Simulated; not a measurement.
**⁸⁷Sr NMR of the central transition in Sr₃B₂S₆**

Cell: a computed structure from the Materials Project (it need not be an observed phase), taken as it stands.

Space group C2/c (No. 15); a = 10.2495, b = 6.6493, c = 15.5149 Å, β = 102.24°.

```
site  Wyckoff  site symmetry       x       y       z
 Sr1       8f              1  0.6627  0.0144  0.5868
 Sr5       4e              2  0.5000  0.5204  0.7500
   B       8f              1  0.3614  0.1043  0.6352
 S11       8f              1  0.4252  0.2981  0.5705
 S13       8f              1  0.2784  0.8061  0.2200
 S17       8f              1  0.3889  0.1570  0.1078
```

One atom of each set is listed; the run and its k-mesh use a cell of 22 atoms with edges of 6.11, 6.11, 15.51 Å.

Level of theory: DFT, r2SCAN, plane waves and PAW, scalar-relativistic, 500 eV cutoff, Γ-centred 5×5×2 k-points, Fermi–Dirac smearing 0.02 eV.

⁸⁷Sr has I = 9/2 and Q = 305.0 mb (Pyykkö 2018); at 16.4 T its Larmor frequency is ν₀ = 30.4 MHz. Only the quadrupole interaction is simulated: positions count from each site's isotropic chemical shift, and shift anisotropy, dipolar and J coupling are left out, though they dominate static lines narrower than about 10 kHz.

**Question.** Give C_Q, η, the quadrupolar product P_Q = |C_Q|(1 + η²/3)^½, the second-order isotropic shift and the breadth of the pattern (static powder) for each Sr site.

**Answer.** 

| site | first shell | C_Q (MHz) | η | P_Q (MHz) | δ_QIS (ppm) | breadth (kHz) |
| --- | --- | --- | --- | --- | --- | --- |
| Sr1 | 8 S at 3.03–3.19 Å | -16.3 | 0.79 | 17.9 | -484 | 109 |
| Sr5 | 8 S at 3.10–3.20 Å | 5.12 | 0.03 | 5.12 | -39.5 | 6.41 |

δ_QIS = −(ν_Q²/30ν₀²)[I(I+1) − 3/4](1 + η²/3) × 10⁶ ppm with ν_Q = 3|C_Q|/[2I(2I−1)]; it falls as 1/B₀² in ppm, and the breadth as 1/B₀ in kHz.

Without spin–orbit coupling (the program notes it for Sr) the gradients can shift by some per cent, and by up to a factor of two, as the program warns.

Hardware: 1 thread of Arm Neoverse V1 (aarch64; 8 cores open to the job, memory cap 2.5 GiB, no GPU), a shared host with a load of 0.4 a core. Wall time 3.1 min, CPU time 3.1 min, peak memory 2 GiB.
